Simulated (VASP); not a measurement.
CsH, 2 atoms in the cell. Symmetry: Pm-3m, No. 221, cubic system. Conventional cell: a = 3.818 Å, b = 3.818 Å, c = 3.818 Å, α = 90.00°, β = 90.00°, γ = 90.00°. Around Cs (site symmetry m-3m) lie 8 H at 3.31 Å. H (site symmetry m-3m) is surrounded by 8 Cs at 3.31 Å. The cell comes from a database or a generator and needn't be the stable form of this composition.

- Program: VASP 6.6.1
- Task: single point
- Functional: PBE
- Potentials or basis: VASP PAW PBE potentials, release 64 (Cs_sv, H)
- Cutoff: 900 eV
- k mesh: 17 × 17 × 17
- Occupations: fermi-dirac, width 0.05 eV
- Spin: no spin polarisation
- Further INCAR settings: ADDGRID = False; ALGO = Normal; EDIFF = 1e-08

Potentials or basis: VASP PAW PBE potentials, release 64 (Cs_sv, H).

The run is started by

```sh
$ cat potpaw_PBE.64/Cs_sv/POTCAR potpaw_PBE.64/H/POTCAR > POTCAR
$ mpirun -np 1 vasp_std > vasp.out
```

Hardware: 1 thread of Intel(R) Xeon(R) Platinum 8259CL CPU @ 2.50GHz (Skylake/Cascade Lake), on a shared host.

How long does it take, and how much memory?

It took 2.6 min on 1 thread of Intel(R) Xeon(R) Platinum 8259CL CPU @ 2.50GHz (Skylake/Cascade Lake), on a shared host, peak memory 0.39 GiB. Counts: scf iterations 16, k points 165.
